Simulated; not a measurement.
# In2Au under changes of volume

One of the cells (22.907 Å³/atom); the others are scaled copies at fixed shape and fractional positions:

```
Au In
1.0
     0.00000    3.25100    3.25100
     3.25100    0.00000    3.25100
     3.25100    3.25100    0.00000
Au In
1 2
Direct
  0.00000 0.00000 0.00000
  0.75000 0.75000 0.75000
  0.25000 0.25000 0.25000
```

```yaml
Program: an electronic-structure code
Functional: LDA
Potentials_or_basis: all-electron LAPW, scalar-relativistic
Cutoff: 240 eV (chosen from the basis error)
Basis_error_allowed: 0.002 eV/atom
k_mesh: 7 × 7 × 7
Occupations: fermi-dirac, width 0.05 eV
Spin: no spin polarisation
```

```tsv
volume (Å³/atom)	energy over the lowest point (meV/atom)	pressure (GPa)
21.532	12.33	4.1
21.990	3.68	2.2
22.448	0.00	0.6
22.907	0.24	-0.8
23.365	3.94	-2.0
23.823	?	?
24.281	21.14	-4.2
```

Task: What does the run at 23.823 Å³/atom give?

Result: Energy over the lowest point 10.95 meV/atom; pressure -3.1 GPa.

Worked out: A Birch-Murnaghan fit of order 3 (a polynomial in V^(-2/3)) to the other rows has its minimum at 22.65 Å³/atom with B0 = V·E''(V) = 67 GPa and B' = 4.9. It gives 11.14 meV/atom at 23.823 Å³/atom, against the run's 10.95, and -dE/dV = -3.0 GPa, against -3.1.

Energies are extrapolated to zero smearing.

Cost: 7 timed runs behind this (LDA single point; inputs of 3 atoms) took 6.2 to 7.8 s of wall time each (median 7.3 s), on 2 threads of Arm Neoverse V2. Launch command: `dft run input.yaml --threads 2 --pin off --max-ram 8192MiB --backend cpu --events-out ev --progress --plain --runs-dir out`. The hosts were shared, so the times are rough. The program was a development build.
